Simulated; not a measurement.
**How far is PAW off for PtPb?**

```yaml
crystal:
  lattice:
    - [4.25000, 0.00000, 0.00000]
    - [-2.12500, 3.68061, 0.00000]
    - [0.00000, 0.00000, 5.45600]
  atoms:
    - { symbol: Pt, position: [0.33333, 0.66667, 0.25000] }
    - { symbol: Pt, position: [0.66667, 0.33333, 0.75000] }
    - { symbol: Pb, position: [0.00000, 0.00000, 0.00000] }
    - { symbol: Pb, position: [0.00000, 0.00000, 0.50000] }
```

Atom numbers follow the list: Pt1, Pt2, Pb3, Pb4.

The cell comes from COD entry 1522617, which wasn't checked; take it as a given geometry. It is an old determination, and later ones may differ.

No spin–orbit coupling, which matters for the heavy atoms here.

Methods: DFT, PBE, PAW with the program's default frozen-core files, scalar-relativistic; DFT, PBE, all-electron PAW with datasets made for the crystal, scalar-relativistic; DFT, PBE, all-electron LAPW, scalar-relativistic.

For PAW: a Γ-centred 10×10×7 k mesh, Fermi–Dirac smearing of 0.05 eV, cutoff 420 eV, no spin polarisation. The crystal-made all-electron datasets (AE datasets) take a cutoff of 280 eV at this cell. LAPW targets a basis error of 0.5 meV/atom. The runs share mesh, smearing and spin set-up. Plane-wave (PAW) pressures include the program's estimate of the Pulay term.

Stress and pressure are positive in compression.

No spin–orbit coupling: at heavy atoms the gradients can be off by tens of per cent for that reason.

In a metal, gradients converge slowly with the k mesh: the values move by tens of per cent from one mesh to another, at times in sign, so only the comparison on one mesh counts.

Levels count from the Fermi level.

```csv
quantity,PAW,AE datasets,LAPW
pressure (GPa),15.68,15.69,15.69
stress xx (GPa),6.66,6.69,6.69
stress zz (GPa),33.72,33.68,33.68
highest filled level at L (eV),-1.391,-1.391,-1.391
lowest empty level at L (eV),2.034,2.033,2.033
highest filled level at M (eV),-0.162,-0.163,-0.163
lowest empty level at M (eV),0.772,0.770,0.770
highest filled level at A (eV),-2.159,-2.159,-2.159
lowest empty level at A (eV),1.938,1.937,1.937
field gradient Vzz at Pt1 (10²¹ V/m²),?,?,–
field gradient Vzz at Pb3 (10²¹ V/m²),?,7.91,–
```

Q: Fill in "PAW" for the row "field gradient Vzz at Pb3 (10²¹ V/m²)".

A: 7.49.

Q: Give the missing entry: row "field gradient Vzz at Pt1 (10²¹ V/m²)", column "AE datasets".

A: 1.77.

Q: Fill in "PAW" for the row "field gradient Vzz at Pt1 (10²¹ V/m²)".

A: 1.70.

Time and hardware: 3 timed runs behind this (inputs of 4 atoms) needed 29 s to 3.4 min of wall time each, on one thread (processor not recorded). Launch command: `dft run input.yaml --threads 1 --pin off --max-ram 3072MiB --backend cpu --events-out ev --progress --plain --runs-dir out`. The program was a development build.
